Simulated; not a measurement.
The elements of this relaxed crystal are hidden behind letters.

```
lattice vectors (Å)
  -2.0572    2.0572    6.3326
   2.0572   -2.0572    6.3326
   2.0572    2.0572   -6.3326
fractional positions
X 0.3538 0.3538 0.0000
X 0.6462 0.6462 0.0000
Z 0.0000 0.0000 0.0000
Q 0.1642 0.1642 0.0000
Q 0.8358 0.8358 0.0000
Q 0.0000 0.5000 0.5000
Q 0.5000 0.0000 0.5000
```

Method: DFT PBE, scalar-relativistic, plane waves, PAW. The final run on the 7-atom cell used 420 eV, a Γ-centred 8×8×8 mesh, 0.02 eV smearing and no spin polarisation.

| Property | Result |
| --- | --- |
| Space group | I4/mmm (No. 139) |
| Conventional cell | a = 4.114 Å, c = 12.665 Å |
| Volume per atom | 15.31 Å³ |
| Density | 5.54 g/cm³ |
| Formation energy | −2.355 eV/atom |
| Gap on the 8×8×8 mesh of the 7-atom cell | 2.61 eV |

Energies are uncorrected and count from the elements' standard states at the same level.

Task: X is an s-block element of period 5, Z is a p-block element of period 5 and Q is a p-block element of period 2. Which elements are they?

Result: X = Sr, Z = Sn, Q = O, so the formula is Sr2SnO4. Density times volume gives a mean mass of 5.54 × 15.31/1.6605 = 51.1 u per atom, and this set has 51.1 u. Sr has 1 O at 2.40 Å, 4 O at 2.77 Å, 4 O at 2.92 Å and 4 Sn at 3.45 Å; Sn is surrounded by 6 O at 2.06–2.08 Å and 8 Sr at 3.45 Å; O on a site of symmetry 4mm has 1 Sn at 2.08 Å, 1 Sr at 2.40 Å, 4 Sr at 2.92 Å and 4 O at 2.93 Å; 1 more site not described. Other sets within the hints have nearly the same mass, so mass alone doesn't settle it; this one was computed.

Kohn–Sham gaps at this level usually fall short of measured ones. A later test with randomly moved atoms came back to the same energy, though modes that don't fit the test's cell weren't probed.

Wall times with 7 atoms in the input, where recorded: PBE single point, 6.7 s; PBE cell relaxation (2 runs), 69 s each. They ran on one thread of Intel Xeon at 2.7 GHz. Launch command: `dft run input.yaml --threads 1 --pin off --max-ram 2560MiB --backend cpu --events-out ev --progress --plain --runs-dir out`. The times give a sense of scale, and aren't a controlled comparison. The hosts were shared, and the program was a development build.
